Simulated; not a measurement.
**Fitting the LDA energy curve of HoSb**

```
Ho Sb
1.0
     0.00000    3.06500    3.06500
     3.06500    0.00000    3.06500
     3.06500    3.06500    0.00000
Ho Sb
1 1
Direct
  0.00000 0.00000 0.00000
  0.50000 0.50000 0.50000
```

The cell was scaled at fixed shape and fractions and run with an electronic-structure code, all-electron LAPW, scalar-relativistic; LDA, k mesh 8 × 8 × 8 on the cell of 2 atoms, fermi-dirac occupations of 0.05 eV, collinear spin, ferromagnetic start, no spin-orbit coupling. Energies are those that the program minimises, any entropy of the smearing included. For a metal such a mesh isn't converged to the digits shown. The magnetic state is the one that the start led to, which needn't be the lowest. Plain semilocal runs treat an open f shell poorly.

| V (Å³/atom) | energy over the lowest row (meV/atom) |
| --- | --- |
| 27.0657 | 4.24 |
| 27.6416 | 0.00 |
| 28.2174 | 0.24 |
| 28.7933 | ? |
| 29.3692 | 12.49 |
| 29.9450 | 23.72 |
| 30.5209 | 37.93 |

**Question.** Fit the third-order Birch-Murnaghan form, give V0, B0 and B′, and predict the energy left open.

**Answer.** With y = (V0/V)^(2/3), E = E0 + (9 V0 B0/16) [(y - 1)³ B′ + (y - 1)² (6 - 4y)]. Least squares through the rows shown give V0 = 27.8936 Å³/atom, E0 = -0.42 meV, B0 = 57.78 GPa (1 eV/Å³ = 160.218 GPa) and B′ = 4.04, with a largest miss of 0.00 meV. At V = 28.7933 the form with these constants gives 4.54 meV; the run gave 4.53 meV an atom.

Cost: the LDA equation of state behind this (2 atoms in its input) took 7.2 min of wall time on 2 threads of Arm Neoverse V2. The host was shared with other jobs. The program was a development build.
